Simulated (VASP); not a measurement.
**ZnO: equation of state with PBE**

The system is ZnO.

```
CELL_PARAMETERS angstrom
0.00000 2.31450 2.31450
2.31450 0.00000 2.31450
2.31450 2.31450 0.00000
ATOMIC_POSITIONS crystal
Zn 0.00000 0.00000 0.00000
O 0.75000 0.75000 0.75000
```

Measurements of this composition are mostly on another form, of space group No. 186.

- Program: VASP 6.6.1
- Task: equation of state
- Functional: PBE
- Potentials or basis: VASP PAW PBE potentials, release 64 (Zn, O)
- Cutoff: 520 eV
- k mesh: 10 × 10 × 10
- Occupations: fermi-dirac, width 0.05 eV
- Spin: no spin polarisation
- Further INCAR settings: ALGO = Normal; EDIFF = 1e-07; NBANDS = 16

```json
{
  "Equilibrium volume": "12.41 Å³/atom",
  "Bulk modulus": "128 GPa",
  "Pressure derivative of the bulk modulus": "4.6"
}
```

Energy against volume, from the lowest point:
```csv
volume (Å³/atom),energy (meV/atom)
11.655,20.66
11.903,8.96
12.151,2.23
12.399,0.00
12.647,1.76
12.895,7.08
13.142,15.62
```

All runs of the series together: 81 s on 1 thread of Intel(R) Xeon(R) Platinum 8559C (Emerald Rapids), with other jobs on the host.
